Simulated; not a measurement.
# S₂NO: where the heat goes in a short trajectory

Computed with an electronic-structure code, DFT PBE+D3(BJ), scalar-relativistic, plane waves, PAW. The runs took a 420 eV cutoff, a shifted (0.5, 0.5, 0.5 steps) 2×2×2 mesh and Fermi–Dirac smearing (0.026 eV). The mesh is coarse. No spin polarisation.

32 atoms start on the lattice sites below (V = 607.8 Å³, 1.00 times the source cell's; static pressure -0.01 GPa, largest force component 0.00 eV/Å) with velocities drawn for 300 K; Langevin thermostat aiming at the same temperature, fixed cell, 51 steps of 2 fs.

```
S N O
1.0
     2.41334    7.71148   -0.17980
     8.23764    0.04596   -0.01278
     0.48727    3.74237   -9.67123
S N O
16 8 8
Cartesian
  7.8831 8.9112 -3.6664
  3.7643 8.8882 -3.6600
  8.2531 4.3049 -6.9462
  4.1343 4.2819 -6.9399
  2.8852 7.1949 -2.9176
  7.0040 7.2179 -2.9240
  2.2752 7.5544 -6.7786
  6.3940 7.5773 -6.7850
  7.4305 5.9447 -0.4063
  3.3117 5.9217 -0.3999
  3.7077 5.5552 -9.4575
  7.8265 5.5781 -9.4639
  8.8631 3.9454 -3.0852
  4.7443 3.9225 -3.0788
  3.2551 2.5887 -6.1974
  7.3740 2.6116 -6.2038
  7.7434 7.0737 -1.4267
  3.6246 7.0507 -1.4203
  8.6916 2.4395 -2.7642
  4.5728 2.4165 -2.7578
  2.4466 9.0603 -7.0996
  6.5655 9.0833 -7.1060
  3.3948 4.4261 -8.4371
  7.5136 4.4491 -8.4435
  2.3053 4.9096 -0.7960
  6.4241 4.9326 -0.8023
  9.5150 7.2185 -5.7655
  5.3961 7.1956 -5.7591
  8.8329 6.5902 -9.0678
  4.7141 6.5673 -9.0615
  1.6233 4.2813 -4.0983
  5.7421 4.3042 -4.1047
```

```
t (fs) T (K) kinetic energy (meV/atom) potential energy over the first frame (meV/atom) P with the kinetic part (GPa)
   0.0    291                       37.6                                               0.0                           0.20
   6.0    225                       29.1                                              11.8                           0.76
  12.0    199                       25.7                                              18.4                           0.49
  18.0    175                       22.6                                              17.7                          -0.19
  24.0    184                       23.7                                              21.4                          -0.23
  30.0    235                       30.4                                              15.9                          -0.32
  36.0    240                       31.0                                              17.3                          -0.45
  42.0    216                       27.9                                              21.0                          -0.50
  48.0    217                       28.0                                              24.0                          -0.09
  54.0    212                       27.4                                              26.2                           0.32
  60.0    245                       31.6                                              25.2                           0.35
  66.0    224                       28.9                                              26.2                          -0.07
  72.0    284                       36.6                                              25.5                          -0.75
  78.0    290                       37.5                                              27.1                          -0.78
  84.0    330                       42.7                                              26.7                          -0.35
  90.0    342                       44.2                                              24.0                          -0.10
  96.0    302                       39.0                                              32.2                           0.29
 102.0    362                       46.8                                              30.4                           0.57
```

T counts 3N degrees of freedom. Means over every step of the second half, not only the rows shown: T = 282 K, kinetic energy 36.5 meV/atom, potential energy 27.0 meV/atom, P = -0.08 GPa.

Question: Does the potential energy follow equipartition for harmonic vibrations?

Answer: In a harmonic crystal each vibration holds as much potential as kinetic energy on average; T is counted on all 3N degrees of freedom here, and the thermostat also drives the centre of mass, which has no potential energy, so the share is (N − 1)/N of the kinetic energy, 35.3 meV/atom. The run has 27.0, a ratio of 0.76. The deficit can mean that molecules or loosely bound atoms move and turn almost freely (such motion stores little potential energy), that slow modes haven't yet taken up their share, that the thermostat is still feeding kinetic energy, or that the atoms found a lower arrangement than the start. So short a run gives a rough mean.

Question: Split the rise of pressure into the kinetic part and the rest. Can a thermal Grüneisen parameter be estimated?

Answer: The program counts the kinetic part as N k_B T/V = 0.21 GPa. The pressure lies -0.07 GPa over the static one in all, so the forces add -0.28 GPa. For a harmonic mode with ω ∝ V^(−γ) and an amplitude that scales with the cell, the forces add (2γ − 2/3)U/V, which needs no equipartition; when U equals the kinetic energy K, this and the kinetic part 2K/(3V) sum to the Mie–Grüneisen γE_th/V. With U = N × 27.0 meV, γ = 1/3 + V ΔP_forces/(2U) = -0.27, for harmonic vibrations a mean over the modes weighted by their potential energy, for uniform scaling of the cell (in a layered or otherwise anisotropic crystal this differs from γ under hydrostatic pressure). Most solids fall between 1 and 3, and tetrahedral, framework and layered ones often lower; anharmonic motion and pressure swings in a cell of 32 atoms make this value uncertain by tenths or more.

Cost: 1 run of about 25 core-minutes (earlier runs that led there not counted), on Arm Neoverse V2 (shared hosts).